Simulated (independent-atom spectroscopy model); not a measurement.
**K₂CuP: electron backscattering and penetration**

Material: K₂CuP, density 2.746 g/cm³ (from a DFT-relaxed cell). Simulated by single-scattering Monte Carlo in a thick homogeneous target (6000 tracks per energy, so values carry statistical noise): Dirac partial-wave elastic cross sections of free atoms and continuous slowing down by the Joy-Luo formula, without straggling or secondary electrons. Tracks are followed down to 3 % of the beam energy or 100 eV, whichever is larger.

Beam tilt 0° from the normal.

```tsv
beam (keV)	backscatter coefficient	mean exit energy / beam energy	depth holding 99 % of tracks (nm)	median deposition depth (nm)	radius holding 90 % of exits (nm)
5	0.27	0.66	330	110	180
15	0.25	0.66	2000	660	1200
25	0.23	0.65	4700	1600	2800
```

Run: 1.8 s of CPU time on 1 thread of Intel(R) Xeon(R) Processor @ 2.60GHz (shared host), peak memory 0.87 GiB.
